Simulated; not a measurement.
Crystal: NbRu3.

```xyz
4
Lattice="3.8851 0.0000 0.0000 0.0000 3.8851 0.0000 0.0000 0.0000 3.8851" Properties=species:S:1:pos:R:3 pbc="T T T"
Ru    1.9426    0.0000    1.9426
Ru    1.9426    1.9426    0.0000
Ru    0.0000    1.9426    1.9426
Nb    0.0000    0.0000    0.0000
```

The cell comes from a database or a generator and needn't be the stable form of this composition.

Base run:

| Property | Result |
| --- | --- |
| Program | unnamed code |
| Functional | LDA |
| Potentials or basis | all-electron LAPW, scalar-relativistic |
| Cutoff | 241 eV (chosen from the basis error) |
| Basis error allowed | 0.002 eV/atom |
| k mesh | 7 × 7 × 7 |
| Occupations | fermi-dirac, width 0.05 eV |
| Spin | no spin polarisation |

Its results: pressure -12.6 GPa.

Problem. The run is repeated on the same cell with these changes: functional from LDA to r2SCAN. What comes out?

Solution. Pressure -3.0 GPa.

Wall time of the runs with 4 atoms in the input: LDA band structure, 21 s; r2SCAN band structure, 26 s. They ran on 2 threads of Arm Neoverse V2. This isn't a like-for-like benchmark. The hosts were shared, so the times are rough. The program was a development build.
